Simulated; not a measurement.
## MgS3 under changes of volume

One of the cells (18.721 Å³/atom); the others are scaled copies at fixed shape and fractional positions:

```
CELL_PARAMETERS angstrom
4.23063 0.00000 0.00000
0.00000 4.83045 0.00000
0.00000 0.00000 3.66443
ATOMIC_POSITIONS crystal
S 0.50000 0.50000 0.65472
S 0.00000 0.00000 0.34525
S 0.50000 0.00000 0.55686
Mg 0.00000 0.50000 0.10984
```

The cell comes from a database or a generator and needn't be the stable form of this composition.

```yaml
Program: an electronic-structure code
Functional: LDA
Potentials_or_basis: built-in PAW
Cutoff: "420 eV (not typed: the program's choice for these potentials)"
k_mesh: 6 × 6 × 7
Occupations: fermi-dirac, width 0.05 eV
Spin: no spin polarisation
```

```tsv
volume (Å³/atom)	energy over the lowest point (meV/atom)	pressure (GPa)	largest force (eV/Å)
17.598	0.48	1.1	0.182
17.973	0.00	-0.6	0.125
18.347	3.29	-2.2	0.071
18.721	9.98	-3.5	0.047
19.096	19.71	-4.8	0.037
19.470	32.19	-5.9	0.068
19.845	?	?	?
```

Problem. What does the run at 19.845 Å³/atom give?

Solution. Energy over the lowest point 47.14 meV/atom; pressure -6.9 GPa; largest force 0.109 eV/Å.

Worked out: A Birch-Murnaghan fit of order 3 (a polynomial in V^(-2/3)) to the other rows has its minimum at 17.83 Å³/atom with B0 = V·E''(V) = 80 GPa and B' = 4.1 at fixed shape and positions, which overstates the stiffness. It gives 47.16 meV/atom at 19.845 Å³/atom, against the run's 47.14, and -dE/dV = -6.9 GPa, against -6.9.

Energies are extrapolated to zero smearing.

Caveats: the PAW data sets come from PBE, with cores solved anew for the run's functional, which leaves a small shift of forces and pressure.

Run times: 7 timed runs behind this (LDA single point; inputs of 4 atoms) took 4.3 to 6.1 s of wall time each (median 4.6 s), on 2 threads of Arm Neoverse V1. Launch command: `dft run input.yaml --threads 2 --pin off --max-ram 5632MiB --backend cpu --events-out ev --progress --plain --runs-dir out`. The hosts were shared with other jobs. The program was a development build.
